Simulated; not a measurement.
Runs of the program on Hf. It takes space group Im-3m (No. 229, cubic). The conventional cell has a = 3.610 Å, b = 3.610 Å, c = 3.610 Å, α = 90.00°, β = 90.00°, γ = 90.00°. Around Hf (site symmetry m-3m) lie 8 Hf at 3.13 Å. This isn't the form of Hf at room conditions, which is hcp.

```csv
level,gap on the mesh (eV),pressure (GPa),relaxed volume (Å³/atom)
revPBE+D3(BJ),none,0.0,21.48
PBEsol+D3(BJ),none,0.0,20.48
BLYP+D3(BJ),none,0.0,(b)
RPBE+D4,none,0.0,22.43
revPBE+D4,none,0.0,22.35
PBEsol+D4,none,0.0,21.11
RPBE+D3(BJ),none,0.0,(a)
```

Alike in all rows: task relaxation of cell and atoms; potentials or basis built-in PAW; no spin polarisation; cell relaxed; k mesh 10 × 10 × 10; cutoff (eV) 420; smearing fermi-dirac 0.05 eV.

Estimate the missing entries.

(a) 17.34; (b) 20.97.

Caveats: the plane-wave basis is chosen anew once the cell has moved, so the energies of steps on either side of that aren't comparable; pairwise dispersion overbinds metals, which lowers pressure and volume; the PAW data sets come from PBE, with cores solved anew for the run's functional, which leaves a small shift of forces and pressure; the volume moved by -13 % from the deposited cell, more than functionals usually miss (some runs); the volume moved by -11 % from the deposited cell, more than functionals usually miss (some runs); the volume moved by -10 % from the deposited cell, more than functionals usually miss (some runs); the volume moved by over 15 % (some runs).

A k mesh can miss the band edges, and the runs leave out spin-orbit coupling on Hf.

A gap of «none» marks a metal or a gap under the smearing width.

Runs at the PBE level aren't shown here.

Wall-clock times: BLYP+D3(BJ) cell relaxation, 4.5 s; PBEsol+D3(BJ) cell relaxation, 4.6 s; PBEsol+D4 cell relaxation, 4.6 s; revPBE+D3(BJ) cell relaxation, 4.6 s; RPBE+D3(BJ) cell relaxation, 4.9 s; RPBE+D4 cell relaxation, 5 s; revPBE+D4 cell relaxation, 5.1 s. They ran on 2 threads of Arm Neoverse V1. The times give a sense of scale, and aren't a controlled comparison. The hosts were shared, so the times are rough. The program was a development build.
